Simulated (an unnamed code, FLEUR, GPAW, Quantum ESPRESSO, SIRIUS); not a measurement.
# TiAu: programs and potentials compared

```
Au Ti
1.0
     4.61507    0.00000    0.00000
     0.00000    2.95519    0.00000
     0.00000    0.00000    4.94751
Au Ti
2 2
Cartesian
  3.4613 1.4776 3.3440
  1.1538 1.4776 1.6035
  3.4613 0.0000 0.8896
  1.1538 0.0000 4.0579
```

The cell is a database's computed one, not the measured one.

Alike in all runs: task single point; functional PBEsol; k mesh 6 × 9 × 6; occupations fermi-dirac, width 0.05 eV; no spin polarisation; no spin-orbit coupling. Pressure is positive in compression and, in plane waves, holds the error of the finite cutoff.

```tsv
program and potentials	plane-wave cutoff (eV)	notes	pressure (GPa)	largest force (eV/Å)
FLEUR, all-electron, FLAPW	-	-	-	0.329
GPAW, PAW data sets generated for this functional	600	this data set often lies off other programs	-5.13	0.321
SIRIUS, all-electron FP-LAPW, apw+lo standard	-	-	-	0.330
unnamed code, all-electron LAPW, scalar-relativistic	-	-	-5.93	0.330
Quantum ESPRESSO, GBRV 1.5 PBEsol	612	-	?	?
```

Question: Estimate from the other rows what the run with Quantum ESPRESSO, GBRV 1.5 PBEsol gave.

Answer: Pressure -6.17 GPa; largest force 0.338 eV/Å. The other rows, which needn't bracket it: pressure -5.93 to -5.13; largest force 0.321 to 0.330.

Timing (inputs of 4 atoms), wall time on AMD EPYC 7R43 (Zen 3) or Arm Neoverse V2: PBEsol single point in the unnamed code, 58 s on 2 threads. Time covers all that its run computed. The hosts were shared, and the unnamed code was a development build. The version of Quantum ESPRESSO was 7.5.
